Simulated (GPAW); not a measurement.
# CaSi2 (P6/mmm) in GPAW: convergence with plane-wave cutoff (eV)

Aim: find how far plane-wave cutoff (eV) must go before the results for CaSi2 settle, at PBE. This setting moves, with any that are tied to it; all else stays.

Program: GPAW 26.7.0. These are calculated values, not measurements. Logs are shortened: lines on timing, memory, paths and dates and some standing lists are left out, and cuts for length are marked. The log counts tension as positive stress, the text compression.

## 1. Starting point

It takes space group P6/mmm (No. 191, hexagonal). Conventional cell: a = 4.103 Å, b = 4.103 Å, c = 4.211 Å, α = 90.00°, β = 90.00°, γ = 120.00°. Around Ca (site symmetry 6/mmm) lie 12 Si at 3.17 Å. Around Si (site symmetry -6m2) lie 3 Si at 2.37 Å.

Measurements of this composition are mostly on another form, of space group No. 166.

## 2. With plane-wave cutoff (eV) 200

run.py

```python
from ase import Atoms
from ase.dft.bandgap import bandgap
from ase.io import write
from ase.units import GPa
from gpaw import GPAW, PW

atoms = Atoms(['Ca', 'Si', 'Si'],
              cell=[[4.1027082805, 0.0, 0.0],
                    [-2.0513541402, 3.5530495952, 0.0],
                    [0.0, 0.0, 4.21125]],
              scaled_positions=[[0.0, 0.0, 0.0],
                                [0.6666666667, 0.3333333333, 0.5],
                                [0.3333333333, 0.6666666667, 0.5]],
              pbc=True)

calc = GPAW(mode=PW(200),
            xc='PBE',
            kpts={'size': (6, 6, 5), 'gamma': True},
            occupations={'name': 'fermi-dirac', 'width': 0.05},
            nbands=19,
            convergence={'density': 1e-05, 'energy': 1e-05},
            maxiter=100,
            txt='gpaw.txt')
atoms.calc = calc
energy = atoms.get_potential_energy()
forces = atoms.get_forces()
stress = atoms.get_stress()
calc.write('gs.gpw')
write('result.traj', atoms)
print(f'Energy: {energy:.6f} eV')
print('Forces (eV/A):')
print(forces.round(4))
print('Stress (GPa):', (stress / GPa).round(3))
print('Fermi level:', round(calc.get_fermi_level(), 4), 'eV')
print(f'Gap: {bandgap(calc)[0]:.4f} eV, direct: {bandgap(calc, direct=True)[0]:.4f} eV')
```

Potentials or basis: GPAW PAW data sets (gpaw-data 1.2.1), pw.

Command:

```
> OMP_NUM_THREADS=1 python run.py
```

gpaw.txt:

```text
__  _  _
 | _ |_)|_||  |
 |__||  | ||/\| - 26.7.0

Input parameters:
  mode=PW(ecut=200.0),
  convergence={'density': 1e-05, 'energy': 1e-05},
  kpts=MonkhorstPack(size=(6, 6, 5), gamma=True),
  maxiter=100,
  nbands=19,
  occupations=Occupations(name='fermi-dirac', width=0.05),
  xc=XC(name='PBE')

Diagonalizing LCAO Hamiltonian
Converting LCAO to pw mode

         Si  Si

       Ca

Atoms  # Å, Bohr magnetons
|   | symbol |         x |        y |        z |    initial magnetic moments |
|---|--------|-----------|----------|----------|-----------------------------|
| 0 |     Ca |  0.000000 | 0.000000 | 0.000000 | ( 0.0000,  0.0000,  0.0000) |
| 1 |     Si |  2.051354 | 1.184350 | 2.105625 | ( 0.0000,  0.0000,  0.0000) |
| 2 |     Si | -0.000000 | 2.368700 | 2.105625 | ( 0.0000,  0.0000,  0.0000) |

Unit cell  # Å
| periodic |         x |        y |        z |  lengths |     angles |
|----------|-----------|----------|----------|----------|------------|
|      yes |  4.102708 | 0.000000 | 0.000000 | 4.102708 |  90.000000 |
|      yes | -2.051354 | 3.553050 | 0.000000 | 4.102708 |  90.000000 |
|      yes |  0.000000 | 0.000000 | 4.211250 | 4.211250 | 120.000000 |

Number of symmetries: 24
Symmetry operations  # r_c * U_cc + t_c -> r_c
|    | kind |            matrix            |
|----|------|------------------------------|
|  0 |  σ   |  1, 1, 0,  0,-1, 0,  0, 0, 1 |
|  1 |  C2  |  1, 1, 0,  0,-1, 0,  0, 0,-1 |
|  2 |  C6  |  1, 1, 0, -1, 0, 0,  0, 0, 1 |
|  3 |  S6  |  1, 1, 0, -1, 0, 0,  0, 0,-1 |
|  4 |  E   |  1, 0, 0,  0, 1, 0,  0, 0, 1 |
|  5 |  σ   |  1, 0, 0,  0, 1, 0,  0, 0,-1 |
|  6 |  σ   |  1, 0, 0, -1,-1, 0,  0, 0, 1 |
|  7 |  C2  |  1, 0, 0, -1,-1, 0,  0, 0,-1 |
|  8 |  σ   |  0, 1, 0,  1, 0, 0,  0, 0, 1 |
|  9 |  C2  |  0, 1, 0,  1, 0, 0,  0, 0,-1 |
| 10 |  C3  |  0, 1, 0, -1,-1, 0,  0, 0, 1 |
| 11 |  S3  |  0, 1, 0, -1,-1, 0,  0, 0,-1 |
| 12 |  C6  |  0,-1, 0,  1, 1, 0,  0, 0, 1 |
| 13 |  S6  |  0,-1, 0,  1, 1, 0,  0, 0,-1 |
| 14 |  σ   |  0,-1, 0, -1, 0, 0,  0, 0, 1 |
| 15 |  C2  |  0,-1, 0, -1, 0, 0,  0, 0,-1 |
| 16 |  σ   | -1, 0, 0,  1, 1, 0,  0, 0, 1 |
| 17 |  C2  | -1, 0, 0,  1, 1, 0,  0, 0,-1 |
| 18 |  C2  | -1, 0, 0,  0,-1, 0,  0, 0, 1 |
| 19 |  i   | -1, 0, 0,  0,-1, 0,  0, 0,-1 |
| 20 |  C3  | -1,-1, 0,  1, 0, 0,  0, 0, 1 |
| 21 |  S3  | -1,-1, 0,  1, 0, 0,  0, 0,-1 |
| 22 |  σ   | -1,-1, 0,  0, 1, 0,  0, 0, 1 |
| 23 |  C2  | -1,-1, 0,  0, 1, 0,  0, 0,-1 |

BZ-sampling:
  Number of BZ points: 180
  Number of IBZ points: 21

  Monkhorst-Pack size: [6, 6, 5]
  Monkhorst-Pack shift: [0.08333333333333333, 0.08333333333333333, 0.0]

K-points  # in reciprocal-cell coordinates
|     |                                coordinates |     weight |
|-----|--------------------------------------------|------------|
|   0 | (  0.00000000,   0.00000000,   0.00000000) | 0.00555556 |
|   1 | (  0.00000000,   0.00000000,   0.20000000) | 0.01111111 |
|   2 | (  0.00000000,   0.00000000,   0.40000000) | 0.01111111 |
|   3 | (  0.16666667,   0.00000000,   0.00000000) | 0.03333333 |
|   4 | (  0.16666667,   0.00000000,   0.20000000) | 0.06666667 |
|   5 | (  0.16666667,   0.00000000,   0.40000000) | 0.06666667 |
|   6 | (  0.33333333,  -0.16666667,   0.00000000) | 0.03333333 |
|   7 | (  0.33333333,  -0.16666667,   0.20000000) | 0.06666667 |
|   8 | (  0.33333333,  -0.16666667,   0.40000000) | 0.06666667 |
|   9 | (  0.33333333,   0.00000000,   0.00000000) | 0.03333333 |
| ... |                                            |            |
|  20 | (  0.50000000,   0.50000000,   0.40000000) | 0.03333333 |

Plane wave coefficients: 405
Cutoff: 200.0 eV

Spin-components: 1 (collinear spins)
Bands:           19
Projectors:      15
Spin-degeneracy: 2
Datatype:        complex128

Parallelization:
  kpt:    1
  domain: 1
  band:   1

Density:
  Valence electrons: 18.0
  Components: 1
  Grid points: [14 14 14]
  Charge: 0.0  # |e|

Potential:
  Grid points: [14 14 14]

species:
  Ca:
    name:    Calcium
    Z:       20.0
    valence: 10
    core:    10
    charge:  0.0  # [|e|]
    compensation charges:
      type: gauss
      rc: 0.37  # [Å]
      lmax: 2
    cutoffs:
      filter: 2.10  # [Å]
      core: 1.17  # [Å]
    projectors
    | kind |    occ | energy [eV] | rcut [Å] |
    |------|--------|-------------|----------|
    |   3s |  2.000 |     -47.086 |    1.175 |
    |   4s |  2.000 |      -3.766 |    1.175 |
    |   3p |  6.000 |     -28.008 |    1.154 |
    |    p |        |      -0.797 |    1.154 |
    |    d |        |       0.000 |    0.937 |

    Using partial waves for Ca as LCAO basis

  Si:
    name:    Silicon
    Z:       14.0
    valence: 4
    core:    10
    charge:  0.0  # [|e|]
    compensation charges:
      type: gauss
      rc: 0.33  # [Å]
      lmax: 2
    cutoffs:
      filter: 1.86  # [Å]
      core: 2.06  # [Å]
    projectors
    | kind |    occ | energy [eV] | rcut [Å] |
    |------|--------|-------------|----------|
    |   3s |  2.000 |     -10.812 |    1.058 |
    |   3p |  2.000 |      -4.081 |    1.058 |
    |    s |        |      16.399 |    1.058 |
    |    p |        |      23.130 |    1.058 |
    |    d |        |       0.000 |    1.058 |

    Using partial waves for Si as LCAO basis

Reference energy: -34283.557733  # eV

eigensolver:
  PPCG
  Converge bands: occupied
  niter=2

density mixing:
  MSR1-Mixer
  Pratt-step length: 0.05
  Maximum mixing coefficient: 0.75
  Old densities: 10
  SVD Regularization: 0.005
  Good broyden scale: 1.0
  Trust region scale: 1.0
  Backstep threshold: 4.0
  History deletion threshold: 6.0
  Fourier metric: weight=20.0, sigma=0.015

occupation numbers:
  Fermi-Dirac:
    width: 0.0500  # eV

poisson solver:
  ecut: 1600.0  # eV

xc functional:
  name: PBE with 2 nearest neighbor stencil

convergence criteria:
[... 6 lines left out ...]
|iter     | |      energy | eigst |  dens |
|---------|-|-------------|-------|-------|
|iter:   1| |  -12.974200 | +0.06 |       |
|iter:   2| |  -13.060588 | -1.45 | -1.27 |
|iter:   3| |  -13.089743 | -3.23 | -1.33 |
|iter:   4| |  -13.089294 | -3.30 | -1.53 |
|iter:   5| |  -13.076772 | -4.05 | -1.97 |
|iter:   6| |  -13.072716 | -4.34 | -2.25 |
|iter:   7| |  -13.072494 | -5.33 | -2.82 |
|iter:   8| |  -13.072489 | -6.86 | -3.63 |
|iter:   9| |  -13.072489c| -7.82c| -4.37 |
|iter:  10| |  -13.072489c| -8.74c| -5.14c|

Converged in 10 steps
Energy contributions relative to reference atoms: (reference = -34283.557733)

Energy contributions:
  Kinetic:          19.298440
  Coulomb:         -14.163609
  Zero:              0.330802
  External:          0.000000
  Xc:              -18.534580
  Entropy:          -0.007082
  Spinorbit:         0.000000
  ----------------------------
  Free energy:     -13.076030
  Extrapolated:    -13.072489

dipole moment: (-6.757834, -11.704912, -13.873240)  # |e|*Ang

Fermi level: 6.805
Eigenvalues  # (at kpt = [0.000, 0.000, 0.000])
| band index |      eig [eV] | occ [0-2] |
|------------|---------------|-----------|
|          0 |       -34.320 |     2.000 |
|        ... |               |           |
|          2 |       -15.268 |     2.000 |
|          3 |       -15.268 |     2.000 |
|          4 |        -4.927 |     2.000 |
|          5 |         4.010 |     2.000 |
|          6 |         4.010 |     2.000 |
|          7 |         4.298 |     2.000 |
[... 9 lines left out ...]
|         17 |        11.969 |     0.000 |
|         18 |        14.506 |     0.000 |

No gap
No difference between direct/indirect transitions

Forces  # eV/Ang
|        x |        y |       z |
|----------|----------|---------|
| -0.00000 |  0.00000 | 0.00000 |  # Ca   0
|  0.00000 |  0.00000 | 0.00000 |  # Si   1
| -0.00000 | -0.00000 | 0.00000 |  # Si   2

Stress tensor  # eV/Ang^3
|         x |         y |         z |
|-----------|-----------|-----------|
| -0.000715 |  0.000000 |  0.000000 |
|  0.000000 | -0.000715 |  0.000000 |
|  0.000000 |  0.000000 | -0.003234 |

# Writing to gs.gpw (mode='')
```

Run time: 4.7 s. Hardware: 1 thread of Arm Neoverse V1, shared host; peak memory 0.12 GiB.

What came out:

```yaml
Free_energy: -13.0760 eV
Pressure: 0.2 GPa
Band_gap_on_the_k_mesh: none (metal or under the smearing width)
```

## 3. With plane-wave cutoff (eV) 250

Changes to run.py since step 2:

```diff
@@ -15,3 +15,3 @@
 
-calc = GPAW(mode=PW(200),
+calc = GPAW(mode=PW(250),
             xc='PBE',
```

Potentials or basis: GPAW PAW data sets (gpaw-data 1.2.1), pw.

Command:

```
> OMP_NUM_THREADS=1 python run.py
```

Wall time 5.9 s (1 thread of Arm Neoverse V1, shared host); peak memory 0.12 GiB.

What came out:

* Free energy: -13.3303 eV
* Pressure: -1.1 GPa
* Band gap on the k mesh: none (metal or under the smearing width)

## 4. With plane-wave cutoff (eV) 300

Changes to run.py since step 3:

```diff
@@ -15,3 +15,3 @@
 
-calc = GPAW(mode=PW(250),
+calc = GPAW(mode=PW(300),
             xc='PBE',
```

Command:

```
> OMP_NUM_THREADS=1 python run.py
```

Run time: 9.1 s. Hardware: 1 thread of Arm Neoverse V1, shared host; peak memory 0.13 GiB.

What came out:

- Free energy: -13.5695 eV
- Pressure: -0.7 GPa
- Band gap on the k mesh: none (metal or under the smearing width)

## 5. With plane-wave cutoff (eV) 350

Changes to run.py since step 4:

```diff
@@ -15,3 +15,3 @@
 
-calc = GPAW(mode=PW(300),
+calc = GPAW(mode=PW(350),
             xc='PBE',
```

Command:

```
> OMP_NUM_THREADS=1 python run.py
```

Wall time 9.2 s (1 thread of Arm Neoverse V1, shared host); peak memory 0.13 GiB.

Results:

| Quantity | Value |
| --- | --- |
| Free energy | -13.7020 eV |
| Pressure | 0.2 GPa |
| Band gap on the k mesh | none (metal or under the smearing width) |

## 6. With plane-wave cutoff (eV) 400

Changes to run.py since step 5:

```diff
@@ -15,3 +15,3 @@
 
-calc = GPAW(mode=PW(350),
+calc = GPAW(mode=PW(400),
             xc='PBE',
```

Potentials or basis: GPAW PAW data sets (gpaw-data 1.2.1), pw.

Command:

```
> OMP_NUM_THREADS=1 python run.py
```

Run time: 8.7 s. Hardware: 1 thread of Arm Neoverse V1, shared host; peak memory 0.14 GiB.

What came out:

| Property | Result |
| --- | --- |
| Free energy | -13.7535 eV |
| Pressure | 0.8 GPa |
| Band gap on the k mesh | none (metal or under the smearing width) |

## 7. With plane-wave cutoff (eV) 500

Changes to run.py since step 6:

```diff
@@ -15,3 +15,3 @@
 
-calc = GPAW(mode=PW(400),
+calc = GPAW(mode=PW(500),
             xc='PBE',
```

Command:

```
> OMP_NUM_THREADS=1 python run.py
```

Run time: 16 s. Hardware: 1 thread of Arm Neoverse V1, shared host; peak memory 0.15 GiB.

The run converged. Its results:

* Free energy: -13.7760 eV
* Pressure: 1.1 GPa
* Band gap on the k mesh: none (metal or under the smearing width)

## 8. With plane-wave cutoff (eV) 600

Changes to run.py since step 7:

```diff
@@ -15,3 +15,3 @@
 
-calc = GPAW(mode=PW(500),
+calc = GPAW(mode=PW(600),
             xc='PBE',
```

Command:

```
> OMP_NUM_THREADS=1 python run.py
```

Wall time 18 s (1 thread of Arm Neoverse V1, shared host); peak memory 0.16 GiB.

It converged, with:

| Quantity | Value |
| --- | --- |
| Free energy | -13.7799 eV |
| Pressure | 1.2 GPa |
| Band gap on the k mesh | none (metal or under the smearing width) |

## 9. With plane-wave cutoff (eV) 800

Changes to run.py since step 8:

```diff
@@ -15,3 +15,3 @@
 
-calc = GPAW(mode=PW(600),
+calc = GPAW(mode=PW(800),
             xc='PBE',
```

Potentials or basis: GPAW PAW data sets (gpaw-data 1.2.1), pw.

Command:

```
> OMP_NUM_THREADS=1 python run.py
```

It took 26 s on 1 thread of Arm Neoverse V1, shared host; peak memory 0.18 GiB.

It converged, with:

- Free energy: -13.7822 eV
- Pressure: 1.2 GPa
- Band gap on the k mesh: none (metal or under the smearing width)

## 10. With plane-wave cutoff (eV) 1000

Changes to run.py since step 9:

```diff
@@ -15,3 +15,3 @@
 
-calc = GPAW(mode=PW(800),
+calc = GPAW(mode=PW(1000),
             xc='PBE',
```

Command:

```
> OMP_NUM_THREADS=1 python run.py
```

It took 34 s on 1 thread of Arm Neoverse V1, shared host; peak memory 0.21 GiB.

The run converged. Its results:

```
Free energy            : -13.7824 eV
Pressure               : 1.2 GPa
Band gap on the k mesh : none (metal or under the smearing width)
```

## 11. Result

| plane-wave cutoff (eV) | energy less the tightest run, at zero smearing (meV/atom) | pressure (GPa) | SCF cycles | CPU time (s) | peak memory (GiB) |
| --- | --- | --- | --- | --- | --- |
| 200 | 235.40 | 0.25 | 10 | 4.7 | 0.12 |
| 250 | 150.70 | -1.11 | 11 | 5.9 | 0.12 |
| 300 | 70.96 | -0.72 | 11 | 9.1 | 0.13 |
| 350 | 26.80 | 0.20 | 11 | 9.2 | 0.13 |
| 400 | 9.64 | 0.79 | 11 | 8.7 | 0.14 |
| 500 | 2.14 | 1.14 | 11 | 16 | 0.15 |
| 600 | 0.82 | 1.18 | 12 | 18 | 0.16 |
| 800 | 0.07 | 1.20 | 12 | 26 | 0.18 |
| 1000 | 0.00 | 1.20 | 12 | 34 | 0.21 |

Against the tightest run, the energy stays within 1 meV/atom from 600 on; the pressure stays within 0.1 GPa from 500 on. The tightest run that finished is the yardstick and may itself not be fully converged.
